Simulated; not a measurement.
TiS2: the effect of functional

TiS2:

```
CELL_PARAMETERS angstrom
3.47892 0.00000 0.00000
-1.73946 3.01283 0.00000
0.00000 0.00000 5.80670
ATOMIC_POSITIONS crystal
Ti 0.00000 0.00000 0.00000
S 0.66667 0.33333 0.75000
S 0.33333 0.66667 0.25000
```

The cell isn't the ideal one: volume scaled by 1.06.

Alike in all runs:

* Program: an electronic-structure code
* Task: single point
* Potentials or basis: all-electron LAPW, scalar-relativistic
* Cutoff: 221 eV (chosen from the basis error)
* Basis error allowed: 0.002 eV/atom
* k mesh: 9 × 9 × 5
* Occupations: fermi-dirac, width 0.05 eV
* Spin: no spin polarisation

Task: One run gave: gap on the mesh none; pressure -10.6 GPa; largest force 1.00 eV/Å. Which functional did it use?
A. LDA
B. PBEsol
C. r2SCAN

Result: A.

```tsv
functional	gap on the mesh (eV)	pressure (GPa)	largest force (eV/Å)
LDA	none	-10.6	1.00
PBEsol	none	-8.2	0.86
r2SCAN	0.22	-5.6	0.91
```

Caveats: this functional lacks dispersion, which binds the layers, so the pressure and a relaxed spacing across them are unreliable (some runs); an odd mesh through Γ misses points on the zone boundary, where band edges often lie (some runs).

A gap of «none» marks a metal or a gap under the smearing width.

Wall-clock times with 3 atoms in the input: PBEsol single point, 11 s; LDA single point, 12 s; r2SCAN single point, 16 s. They ran on 2 threads of AMD EPYC 7R43 (Zen 3). Each time covers all that its run computed. The hosts were shared, so the times are rough. The program was a development build.
